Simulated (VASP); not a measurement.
## SnS2: single point with PBEsol

Slab: SnS2, a slab with vacuum.

```
CELL_PARAMETERS angstrom
3.65143 0.00000 0.00000
0.00000 6.05869 0.00000
0.00000 0.00000 26.59484
ATOMIC_POSITIONS crystal
Sn 0.50000 0.95873 0.27917
Sn 0.00000 0.97920 0.39950
Sn 0.50000 0.99011 0.51813
Sn 0.00000 0.01299 0.63642
S 0.00000 0.20670 0.31738
S 0.50000 0.73158 0.36157
S 0.50000 0.22603 0.43766
S 0.00000 0.74327 0.47978
S 0.00000 0.24253 0.55505
S 0.50000 0.76067 0.59989
S 0.50000 0.21265 0.68751
S 0.00000 0.93553 0.72793
```

The cell isn't the ideal one: (1 0 0) slab, atoms relaxed.

* Program: VASP 6.6.1
* Task: single point
* Functional: PBEsol
* Potentials or basis: VASP PAW PBE potentials, release 64 (Sn_d, S)
* Cutoff: 520 eV
* k mesh: 7 × 5 × 1
* Occupations: gaussian, width 0.05 eV
* Spin: no spin polarisation
* Dipole correction: yes
* Further INCAR settings: ALGO = Fast; EDIFF = 1e-06; NBANDS = 64

```json
{"Largest force": "0.016 eV/Å", "Band gap on the k mesh": "0.31 eV, direct"}
```

Forces in eV/Å, atoms in the order of the input:
```
Sn   0.000 -0.007 -0.015
Sn   0.000  0.000 -0.001
Sn   0.000  0.000 -0.004
Sn   0.000  0.002  0.011
S    0.000  0.009  0.011
S    0.000  0.000  0.007
S    0.000  0.000  0.000
S    0.000  0.002  0.002
S    0.000  0.001  0.000
S    0.000 -0.003  0.003
S    0.000 -0.002 -0.005
S    0.000  0.000 -0.009
```

Levels at points of the mesh, in eV from the valence-band top:
```tsv
k point	band 50	band 51	band 52	band 53	band 54	band 55
(0.00, 0.00, 0.00)	-1.09	-1.05	-0.23	0.46	0.91	1.39
```

Run time: 16 min on 1 thread of Intel(R) Xeon(R) Platinum 8488C (Sapphire Rapids) (shared host), peak memory 0.76 GiB.

Caveat: the PAW data sets were made with another functional, which shifts forces and pressure a little; spin-orbit coupling is left out, which moves the levels of the heavy elements.
